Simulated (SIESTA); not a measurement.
Crystal: CuAu3.

```xyz
4
Lattice="3.9800 0.0000 0.0000 0.0000 3.9800 0.0000 0.0000 0.0000 3.9800" Properties=species:S:1:pos:R:3 pbc="T T T"
Au    1.9900    1.9900    0.0000
Au    1.9900    0.0000    1.9900
Au    0.0000    1.9900    1.9900
Cu    0.0000    0.0000    0.0000
```

* Program: SIESTA 5.4.2
* Task: single point
* Functional: PBE
* Potentials or basis: PseudoDojo 0.4 standard (PBE files)
* Basis: DZP (energy shift 0.003 Ry; two zetas on semicore shells)
* Grid cutoff: 800 Ry
* Energy shift: 0.003 Ry
* k mesh: 7 × 7 × 7
* Occupations: fermi-dirac, width 0.05 eV
* Spin: no spin polarisation

On this cell: pressure 8.7 GPa; largest force zero by symmetry; band gap on the k mesh none (metal or under the smearing width).

The same run follows on a disturbed copy (atoms moved at random, drawn with an rms of 0.05 Å):

```
CELL_PARAMETERS angstrom
3.98000 0.00000 0.00000
0.00000 3.98000 0.00000
0.00000 0.00000 3.98000
ATOMIC_POSITIONS crystal
Au 0.52201 0.49983 0.99671
Au 0.49135 0.99340 0.49211
Au 0.00488 0.49655 0.48390
Cu 0.00104 0.00460 0.00834
```

Problem. What does the disturbed cell give?

Solution. The energy (extrapolated to zero smearing) moves by +15.2 meV/atom; pressure 9.4 GPa; largest force 0.806 eV/Å; band gap on the k mesh none (metal or under the smearing width).

Forces in eV/Å, atoms in the order of the input:
```
Au  -0.548 -0.109 -0.582
Au   0.295  0.244  0.390
Au   0.138 -0.016  0.624
Cu   0.112 -0.118 -0.432
```

Stress tensor (GPa, compression positive):
```
 9.38 -0.12  0.49
-0.12  9.44  0.16
 0.49  0.16  9.36
```

Caveats: short orbitals over semicore shells can move pressures by several GPa; the basis of atomic orbitals isn't converged, which shifts pressures, moduli and gaps.

Timing: of two timed runs behind this (PBE single point; inputs of 4 atoms), the shorter needed 82 s of wall time and the longer 93 s, on one thread of Arm Neoverse V1. Launch command of the longer: `siesta CuAu3.fdf > CuAu3.out 2>&1`. The hosts were shared, so the times are rough.
